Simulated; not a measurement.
# PbSe: stiffness from a series of strains

```
CELL_PARAMETERS angstrom
0.00000 3.06215 3.06215
3.06215 0.00000 3.06215
3.06215 3.06215 0.00000
ATOMIC_POSITIONS crystal
Pb 0.00000 0.00000 0.00000
Se 0.50000 0.50000 0.50000
```

Atoms are numbered in the order listed.

The cell is COD entry 9008695, as deposited and not checked against the literature; nothing was relaxed.

No spin–orbit coupling, which matters for the heavy atoms here.

Computed with DFT, PBE, all-electron LAPW, scalar-relativistic.

Settings: a Γ-centred 9×9×9 k mesh, Fermi–Dirac smearing of 0.01 eV, basis error target 0.25 meV/atom, no spin polarisation.

The strain is applied along the Cartesian axes of the cell as listed (the other components stay zero). Fractional coordinates are held (clamped ions).

σ is the change of stress from the unstrained cell, whose pressure is 2.33 GPa (positive in compression); in σ tension is positive, so slopes are stress–strain coefficients at that pressure.

Only quantities that a quadratic follows smoothly over the whole series are listed; rougher ones are left out.

```
εxx = εyy  σzz (GPa)  σxx (GPa)
  -0.0300      -0.86      -5.68
  -0.0200      -0.57      -3.55
   0.0000       0.00       0.00
   0.0100       0.28       1.46
   0.0200       0.56       2.73
   0.0300       0.83       3.85
```

**Question.** Fit the series and read off the stiffness at zero strain.

**Answer.** Least-squares fits y = p0 + p1 x + p2 x² to the rows give σzz (GPa): p1 = 28.2, p2 = -17; σxx (GPa): p1 = 158, p2 = -1000. So 2 C12 = 28 GPa and C11 + C12 = 158 GPa.

**Question.** One run, at εxx = εyy = -0.0100, is withheld. Predict its row.

**Answer.** The fits give -0.28, -1.69; the run gave -0.28, -1.66.

Time and hardware: 7 timed runs behind this (inputs of 2 atoms) took 20 to 51 s of wall time each (median 31 s), on one thread of Arm Neoverse V1 or Intel Xeon Platinum 8488C (Sapphire Rapids), where recorded. Some hosts were shared, so the times are rough. The program was a development build.
